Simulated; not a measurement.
# MnS (F-43m): further runs

Aim: see how the results for MnS move with the level of theory and the settings. Levels: r2SCAN+D4, r2SCAN+rVV10. Tasks: relaxation of cell and atoms.

Program: an electronic-structure code. These are calculated values, not measurements. Logs are shortened: lines on timing, memory, paths and dates and some standing lists are left out, and cuts for length are marked.

### Step 1. Starting point

Symmetry: F-43m, No. 216, cubic system. Conventional cell: a = 4.947 Å, b = 4.947 Å, c = 4.947 Å, α = 90.00°, β = 90.00°, γ = 90.00°. Mn (site symmetry -43m) is surrounded by 4 S at 2.14 Å. S (site symmetry -43m) has 4 Mn at 2.14 Å as nearest neighbours.

The cell is a database's computed one.

### Step 2. Relaxation of cell and atoms, r2SCAN+D4, collinear spin, ferromagnetic start

Input file input.yaml:

```yaml
crystal:
  lattice:
    - [0.0, 2.4734634191, 2.4734634191]
    - [2.4734634191, 0.0, 2.4734634191]
    - [2.4734634191, 2.4734634191, 0.0]
  atoms:
    - { symbol: Mn, position: [0.0, 0.0, 0.0], spin: 4.0 }
    - { symbol: S, position: [0.75, 0.75, 0.75] }
hamiltonian:
  xc: r2scan
  pseudopotentials: { kind: paw }
  dispersion: d4
magnetization:
  spin_polarized: true
kpoints:
  mp_grid: { grid: [9, 9, 9] }
scf:
  occupations: { method: fermi_dirac, width: 0.05 }
output:
  forces: true
  stress: true
  eigenvalues: true
  write_density: true
  write_potential: true
  elf: true
  volumetric_format: npy
relax:
  f_tol: 0.01
  max_steps: 40
  cell: { stress_tol: 0.05 }
```

Potentials or basis: built-in PAW.

Launch:

```bash
> dft run input.yaml --threads 2 --pin off --max-ram 5632MiB --backend cpu --events-out ev --progress --plain --runs-dir out
```

The program printed:

```text
Warning: RAYON_NUM_THREADS=2 ignored (pool sized by the plan → 2); use --threads N
Engine: dft, x86_64-unknown-linux-gnu
Pseudopotentials: kind: paw
Pseudopotential: Mn, paw, valence charge 15, recommended cutoff 500 eV (meta_gga), Mn.paw
Pseudopotential: S, paw, valence charge 6, recommended cutoff 500 eV (meta_gga), S.paw
Functional definition: r2SCAN
  parameter k0 = 0.174
  parameter k1 = 0.065
  parameter a1 = 4.9479
  exchange = r2scan_x(k0 = k0, k1 = k1, a1 = a1)
  correlation = r2scan_c
Crystal: 2 atoms, lattice volume = 30.265 Å³
Basis set: ecut = 500 eV, 749 PW (Γ), exchange–correlation on 108×108×108 points (64 copies of the dense FFT grid, shifted against one another)
Bands: 17, of which v1, the nominal top of the filled ones, is band 11 counted from 1 (10 counted from 0)
Symmetry: 24 space group operations
Space group: F-43m (ITA 216), of the structure as read, at distance tolerance 3.1e-5 Å
Magnetic group: BNS 216.74 (UNI 1576), of the structure as read, at distance tolerance 3.1e-5 Å
k-points: 35 of 729 (time reversal used)
Non-local potential: Mn, projectors of the file, l = 0: 3, l = 1: 2, l = 2: 3, l = 3: 1
Non-local potential: S, projectors of the file, l = 0: 2, l = 1: 2, l = 2: 2
PAW form: soft (Blöchl's): semilocal exchange-correlation on the pseudo side does not see the compensation charge
PAW frozen core: Mn, regenerated for the run's functional (the file was generated under x = pbe(κ = 0.804, μ = 0.2195149727645171), c = pbe(β = 0.06672455060314922))
PAW frozen core: S, regenerated for the run's functional (the file was generated under x = pbe(κ = 0.804, μ = 0.2195149727645171), c = pbe(β = 0.06672455060314922))
PAW one-centre angular grid: Mn, 590 points (default); XC on 160 Gauss nodes
PAW one-centre angular grid: S, 302 points (default); XC on 160 Gauss nodes
Initial density: superposition of atomic densities (chi_scale 0.1, normalization cell, long waves kept (reshape's long-wave potential 0.00 eV rms))
Starting moments: Σ|m| = 4 μB on 1 of 2 sites
Initial wavefunctions: pseudopotential atomic-orbital guess
Functional: x = r2scan, c = r2scan; τ floored in thin density (d = 2e-4 eV/Å³)
SCF iter   1: F=—  HF=-4809.571000 eV  |F-HF|=—  |Δ(HF+E_count)|=         —  Δρ=4.41e-2 (↑4.41e-2 ↓2.23e-2)  dr2=9.99e-1  dr2_τ=1.35e-2  dr2_m=9.11e-2  M=4.087 μB ∫|m|=4.088 μB  β_m=1.00  ethr=3.10e-3  ⟨swp⟩=5.5  Hψ=6118  notcnv=0
Mixer restart at iter 1: flushing history
preconditioner: auto → Kerker (q_TF=auto, 2.567 Å⁻¹)  [metal: Δε(μ)=0.018 eV  Ē_g=11.873 eV  σ=0.050 eV  W_gap=0.09  n_scr=14 (ndim 8)  ℏωp=24.3 eV  f_vac=0.000  D(μ)=1.02/eV (n_scr^D=8)]
spin=Collinear: Kerker preconditioning applied to the charge; magnetization (m = ρ↑ − ρ↓) channel mixes plain (no charge-response kernel on spin).
SCF iter   2: F=—  HF=-4810.141375 eV  |F-HF|=—  |Δ(HF+E_count)|=   5.70e-1  Δρ=2.40e-2 (↑1.75e-2 ↓2.40e-2)  dr2=5.39e-1  dr2_τ=4.54e-3  dr2_m=5.34e-3  M=4.044 μB ∫|m|=4.050 μB  β_m=1.00  ethr=3.10e-3  ⟨swp⟩=2.5  Hψ=2418  notcnv=0  defer=80  κ⁻¹=1.0e0(r=1)
SCF iter   3: F=—  HF=-4810.617083 eV  |F-HF|=—  |Δ(HF+E_count)|=   4.76e-1  Δρ=1.32e-2 (↑1.11e-2 ↓1.32e-2)  dr2=2.23e-1  dr2_τ=7.57e-4  dr2_m=1.88e-3  M=3.991 μB ∫|m|=4.000 μB  β_m=1.00  ethr=2.57e-3  ⟨swp⟩=2.4  Hψ=1840  notcnv=0  defer=80  κ⁻¹=2.1e-1(r=2)
SCF iter   4: F=—  HF=-4810.775602 eV  |F-HF|=—  |Δ(HF+E_count)|=         —  Δρ=1.10e-2 (↑1.10e-2 ↓8.11e-3)  dr2=4.61e-2  dr2_τ=6.44e-4  dr2_m=1.24e-2  M=3.797 μB ∫|m|=3.809 μB  β_m=1.00  ethr=1.06e-3  ⟨swp⟩=3.2  Hψ=2640  notcnv=0  defer=80
Mixer restart at iter 4: flushing history
SCF iter   5: F=—  HF=-4810.769056 eV  |F-HF|=—  |Δ(HF+E_count)|=   6.55e-3  Δρ=5.91e-3 (↑5.91e-3 ↓5.41e-3)  dr2=3.29e-2  dr2_τ=3.19e-4  dr2_m=1.15e-3  M=3.752 μB ∫|m|=3.763 μB  β_m=1.00  ethr=2.20e-4  ⟨swp⟩=2.0  Hψ=1594  notcnv=0  defer=80  κ⁻¹=1.0e0(r=1)
SCF iter   6: F=—  HF=-4810.782766 eV  |F-HF|=—  |Δ(HF+E_count)|=   1.37e-2  Δρ=3.26e-3 (↑3.26e-3 ↓2.95e-3)  dr2=1.35e-2  dr2_τ=8.32e-5  dr2_m=4.36e-5  M=3.705 μB ∫|m|=3.716 μB  β_m=1.00  ethr=1.57e-4  ⟨swp⟩=2.8  Hψ=2149  notcnv=0  defer=80  κ⁻¹=1.8e-1(r=2)
SCF iter   7: F=—  HF=-4810.794216 eV  |F-HF|=—  |Δ(HF+E_count)|=   1.14e-2  Δρ=1.79e-3 (↑1.34e-3 ↓1.79e-3)  dr2=1.54e-3  dr2_τ=2.22e-5  dr2_m=3.41e-4  M=3.675 μB ∫|m|=3.685 μB  β_m=1.00  ethr=6.41e-5  ⟨swp⟩=2.0  Hψ=2267  notcnv=0  defer=80  κ⁻¹=7.2e-3(r=3)
SCF iter   8: F=—  HF=-4810.793972 eV  |F-HF|=—  |Δ(HF+E_count)|=   2.44e-4  Δρ=1.33e-3 (↑9.93e-4 ↓1.33e-3)  dr2=1.23e-3  dr2_τ=1.30e-5  dr2_m=1.04e-4  M=3.681 μB ∫|m|=3.691 μB  β_m=1.00  ethr=7.34e-6  ⟨swp⟩=1.0  Hψ=1230  notcnv=0  defer=80  κ⁻¹=1.5e-3(r=4)
SCF iter   9: F=—  HF=-4810.793883 eV  |F-HF|=—  |Δ(HF+E_count)|=   8.89e-5  Δρ=4.00e-4 (↑3.32e-4 ↓4.00e-4)  dr2=1.45e-4  dr2_τ=1.51e-6  dr2_m=3.45e-6  M=3.692 μB ∫|m|=3.701 μB  β_m=1.00  ethr=5.85e-6  ⟨swp⟩=2.3  Hψ=1777  notcnv=0  defer=80  κ⁻¹=1.3e-4(r=5)
SCF iter  10: F=—  HF=-4810.794101 eV  |F-HF|=—  |Δ(HF+E_count)|=   2.18e-4  Δρ=3.58e-4 (↑2.03e-4 ↓3.58e-4)  dr2=6.65e-5  dr2_τ=9.50e-7  dr2_m=3.71e-6  M=3.694 μB ∫|m|=3.703 μB  β_m=1.00  ethr=6.91e-7  ⟨swp⟩=2.0  Hψ=2072  notcnv=0  defer=80  κ⁻¹=1.2e-4(r=6)
[... 115 lines left out ...]
SCF iter  11: F=—  HF=-4812.100009 eV  |F-HF|=—  |Δ(HF+E_count)|=  9.48e-10  Δρ=1.09e-7 (↑1.09e-7 ↓7.86e-8)  dr2=3.91e-12  dr2_τ=2.23e-13  dr2_m=6.42e-13  M=5.000 μB ∫|m|=5.000 μB  β_m=1.00  ethr=1.00e-12  ⟨swp⟩=2.4  Hψ=1755  notcnv=0  κ⁻¹=2.8e-7(r=8)
SCF iter  12: F=—  HF=-4812.100009 eV  |F-HF|=—  |Δ(HF+E_count)|=  1.21e-10  Δρ=4.28e-8 (↑3.43e-8 ↓4.28e-8)  dr2=9.22e-13  dr2_τ=6.35e-14  dr2_m=7.37e-14  M=5.000 μB ∫|m|=5.000 μB  β_m=1.00  ethr=1.00e-12  ⟨swp⟩=1.2  Hψ=1250  notcnv=0  κ⁻¹=1.9e-7(r=8)
SCF iter  13: F=-4812.100009 eV  HF=-4812.100009 eV  |F-HF|=2.73e-12  |Δ(HF+E_count)|=  1.64e-11  Δρ=1.88e-8 (↑1.17e-8 ↓1.88e-8)  dr2=1.04e-13  dr2_τ=1.43e-14  dr2_m=3.72e-14  M=5.000 μB ∫|m|=5.000 μB  ethr=1.00e-12  ⟨swp⟩=3.6  Hψ=4359  notcnv=0
SCF 7 converged in 13 iterations: F = -4812.100009 eV  dr2 = 1.04e-13
relax step   7: F+E_penalty+E_count = -4812.10000903 eV  Δ(F+E_penalty+E_count) = -7.953e-3 eV  max|allowed force component| = 6.129e-17 eV/Å  Δτ_max = 0.0000 Å  P = -0.002 GPa  Ω = 44.505 Å³  stress off target by 2.50e-3 GPa  SCF on the basis re-selected at this cell (its energy is not comparable with the rows above)  (13 SCF iters)
basis re-selected at this cell: Δ(F+E_penalty+E_count) = -7.953e-3 eV, ΔP = +0.002 GPa vs the last step (what re-selecting the basis moved, of the pressure what is left beyond the Pulay correction that the steps carried, after the strain that the cell walked since its last selection, with what the two solves' SCF thresholds leave and, on support functions, any second-order correction that the steps lacked; it is no measure of the basis error at this ecutwfc). The dense FFT grid was sized anew with the basis: this SCF ran on 30×30×30 points, the steps before it on 27×27×27, so part of this shift can come from that change (see relax.cell in the input reference). This SCF's stress stands 2.50e-3 GPa from its target on what of the cell is left free (relax.cell.stress_tol is 5.00e-2 GPa) and its largest allowed force component is 6.13e-17 eV/Å (relax.f_tol is 1.00e-2 eV/Å): within both
SCF converged after 13 iterations
Stability not checked: this state was not tested for a lower state beside it, because the mixer in use, unlike msr1, does not test its closes by its own steps (another_mixer; see scf.mixing.algorithm and scf.lower_state_search)
Magnetization: 5.0000 μB (13.0000 up, 8.0000 down)
Absolute magnetization: 5.0000 μB (∫|ρ↑−ρ↓|, with the PAW one-centre terms)
Spin contamination: 0.0126 ħ² per cell (⟨S²⟩ above its minimum at these occupations)
Per-site moments (μB) at R_I (Å): [(4.316507939974256, 1.0047995437598432), (0.10739728888698255, 1.0047995437598432)]
Free energy (F): -4812.100009 eV
Harris-Foulkes:  -4812.100009 eV  (|F-HF|=2.73e-12)
Internal energy: -4812.099994 eV  (E = F + TS)
E sigma→0 (E₀):  -4812.100002 eV
Entropy (-TS):   -0.000015 eV (-0.007 meV/atom)
Fermi energy:    7.473526 eV
--- Per-component energies (eV) ---
  E_band       = -381.815425
  E_kinetic    = 404.830503
  E_local      = -2811.595088  (includes V_loc(G=0)·N_el)
  E_nonlocal   = 282.812816
  E_hartree    = 1154.732852
  E_xc         = -198.651579
  E_vxc        = -251.802771  (∫ρ·V_xc dr)
  E_paw        = -1927.291038  (= ΣΔE_a)
  E_vpaw       = -330.863629  (= ΣTr[D̂ρ^β])
  E_aug_tail   = -0.000004  (compensation charges beyond the density's cutoff)
  E_vtau       = 15.337035  (kinetic-family band-sum trace: ∫τ·v_τ [+ j·A + Jᵃ·Aᵃ] dr)
  E_ewald      = -1716.306804
  E_disp       = -0.238842  (pairwise vdW)
  E_core_change = -0.392810  (= ΣΔE_core)
  E_smearing   = -0.000015  (= −TS)
  E_closure    = 0.000000  (closes the sum)
  Σ components = -4812.100009   (vs F -4812.100009, Δ=0.00e0)
--- Forces (eV/Å), atoms counted from 1 ---
  atom   1  Mn    -0.00000000     0.00000000     0.00000000
  atom   2  S      0.00000000    -0.00000000    -0.00000000
  max |Σ_I F_I| component: 5.32e-17 eV/Å
--- Stress (GPa, compression-positive) ---
       -0.002499      -0.000000      -0.000000
       -0.000000      -0.002499      -0.000000
       -0.000000       0.000000      -0.002499
  P = ⅓ Tr σ = -0.0025 GPa (-0.025 kbar)
--- Band table (eV; the first three rows and the last of 70) ---
  k-point 0 ↑: bands = ["-78.4245", "-45.9076", "-45.9076", "-45.9076", "-7.2441", "1.9397", "1.9397", "1.9397", "3.5009", "3.5009", "7.1751", "7.1751", "7.1751", "8.3989", "13.3186", "13.3186", "13.3186"]
  k-point 1 ↑: bands = ["-78.4245", "-45.9080", "-45.9077", "-45.9077", "-7.1724", "1.8514", "1.9715", "1.9715", "3.4957", "3.4957", "6.4777", "7.0532", "7.0532", "9.0453", "13.1797", "13.5056", "13.5056"]
  k-point 2 ↑: bands = ["-78.4245", "-45.9089", "-45.9078", "-45.9078", "-6.9828", "1.6463", "2.0477", "2.0477", "3.4980", "3.4980", "5.4054", "6.7544", "6.7544", "9.8805", "13.1516", "13.8177", "13.8177"]
  k-point 34 ↓: bands = ["-72.1778", "-39.6864", "-39.6849", "-39.6839", "-6.0681", "2.6201", "2.9732", "3.6815", "8.0002", "8.6995", "9.3918", "9.7227", "10.1941", "13.6688", "14.9204", "15.0648", "16.4460"]
--- Relaxed structure (6 steps of the walk, 6 accepted, 1 SCFs on fresh bases) ---
  F+E_penalty+E_count = -4812.10000903 eV   max|allowed force component| = 6.129e-17 eV/Å   (the final SCF, on the basis selected at the relaxed cell)
  cell:  # Å, volume = 44.5046 Å³
    - [6.895560738141412e-35, 2.8127092706490116, 2.8127092706490116]
    - [2.8127092706490116, -4.299772913478369e-33, 2.8127092706490116]
    - [2.8127092706490116, 2.8127092706490116, -1.3380879419943177e-33]
  atoms:
    - { symbol: Mn, position: [-2.1412515366780824e-34, -3.309206920320673e-34, 1.946592306070984e-35] }
    - { symbol: S, position: [0.7499999999999999, 0.7499999999999999, 0.7499999999999999] }
```

It took 73 s on 2 threads of Intel Xeon Platinum 8259CL at 2.50GHz (Skylake/Cascade Lake), shared host; peak memory 0.58 GiB.

Results:

| Item | Value |
| --- | --- |
| Free energy | -4812.1000 eV |
| Relaxed volume | 22.25 Å³/atom |
| Relaxed cell | a = 3.978 Å, b = 3.978 Å, c = 3.978 Å, α = 60.00°, β = 60.00°, γ = 60.00° |
| Space group after relaxing (to 0.05 Å) | F-43m (No. 216) |
| Energy gained by relaxing | 653.0 meV/atom |
| Ionic steps | 7 |
| Pressure after relaxing | 0.0 GPa |
| Band gap on the k mesh | 0.69 eV, indirect (least direct gap 1.22 eV) |
| Net moment | 5.00 μB per cell |
| Absolute moment | 5.00 μB per cell |
| Site moments | Mn +4.32; S +0.11 μB |

Step by step:
```tsv
step	energy change (eV)	largest force (eV/Å)	volume (Å³)
1	0.0000	0.0000	30.27
2	-0.7140	0.0000	34.73
3	-1.1746	0.0000	39.81
4	-1.2930	0.0000	45.51
5	-1.2978	0.0000	44.63
6	-1.2980	0.0000	44.50
7	-1.3059	0.0000	44.50
```

Final structure:
```
CELL_PARAMETERS angstrom
0.00000 2.81271 2.81271
2.81271 0.00000 2.81271
2.81271 2.81271 0.00000
ATOMIC_POSITIONS crystal
Mn 0.00000 0.00000 0.00000
S 0.75000 0.75000 0.75000
```

Caveat: the magnetic or orbital state may not be the lowest; the volume moved by over 15 %; odd divisions of the mesh miss points on the zone boundary, where band edges often lie, so the gap on the mesh can be too wide; the plane-wave basis is chosen anew once the cell has moved, so the energies of steps on either side of that aren't comparable; a cell with one magnetic atom can't hold antiferromagnetic order, which such compounds often take; the PAW data sets come from PBE, with cores solved anew for the run's functional, which leaves a small shift of forces and pressure. A k mesh can miss the band edges.

### Step 3. Relaxation of cell and atoms, r2SCAN+rVV10, collinear spin, ferromagnetic start

input.yaml: that of step 2 with these lines changed.

```diff
@@ -11,3 +11,3 @@
   pseudopotentials: { kind: paw }
-  dispersion: d4
+  dispersion: rvv10
 magnetization:
@@ -22,6 +22,2 @@
   eigenvalues: true
-  write_density: true
-  write_potential: true
-  elf: true
-  volumetric_format: npy
 relax:
```

Potentials or basis: built-in PAW.

Launch:

```bash
> dft run input.yaml --threads 2 --pin off --max-ram 5632MiB --backend cpu --events-out ev --progress --plain --runs-dir out
```

Wall time 88 s (2 threads of Intel Xeon Platinum 8259CL at 2.50GHz (Skylake/Cascade Lake), shared host); peak memory 0.67 GiB.

It converged, with:

```yaml
Free_energy: -4810.3780 eV
Relaxed_volume: 22.25 Å³/atom
Relaxed_cell: a = 3.978 Å, b = 3.978 Å, c = 3.978 Å, α = 60.00°, β = 60.00°, γ = 60.00°
Space_group_after_relaxing_to_0.05_Å: F-43m (No. 216)
Energy_gained_by_relaxing: 653.8 meV/atom
Ionic_steps: 7
Pressure_after_relaxing: 0.0 GPa
Band_gap_on_the_k_mesh: 0.65 eV, indirect (least direct gap 1.15 eV)
Net_moment: 5.00 μB per cell
Absolute_moment: 5.00 μB per cell
Site_moments: Mn +4.31; S +0.11 μB
```

Step by step:
```
step  energy change (eV)  largest force (eV/Å)  volume (Å³)
   1              0.0000                0.0000        30.27
   2             -0.7193                0.0000        34.75
   3             -1.1773                0.0000        39.83
   4             -1.2947                0.0000        45.50
   5             -1.2995                0.0000        44.62
   6             -1.2996                0.0000        44.50
   7             -1.3075                0.0000        44.50
```

Final structure:
```yaml
crystal:
  lattice:
    - [0.00000, 2.81261, 2.81261]
    - [2.81261, 0.00000, 2.81261]
    - [2.81261, 2.81261, 0.00000]
  atoms:
    - { symbol: Mn, position: [0.00000, 0.00000, 0.00000] }
    - { symbol: S, position: [0.75000, 0.75000, 0.75000] }
```

Levels at points of the mesh, in eV from the valence-band top:
Spin up:
```csv
k point,band 11,band 12,band 13,band 14,band 15,band 16
"(0.00, 0.00, 0.00)",0.00,0.00,0.00,1.15,6.11,6.11
```
Spin down:
```
           k point  band 6  band 7  band 8  band 9  band 10  band 11
(0.00, 0.00, 0.00)   -3.25   -3.25   -3.25    1.82     1.82     2.44
```

Caveat: the magnetic or orbital state may not be the lowest; the volume moved by over 15 %; odd divisions of the mesh miss points on the zone boundary, where band edges often lie, so the gap on the mesh can be too wide; the plane-wave basis is chosen anew once the cell has moved, so the energies of steps on either side of that aren't comparable; a cell with one magnetic atom can't hold antiferromagnetic order, which such compounds often take; the PAW data sets come from PBE, with cores solved anew for the run's functional, which leaves a small shift of forces and pressure. r2SCAN opens gaps a little over a GGA but as a rule still falls short of measured ones.
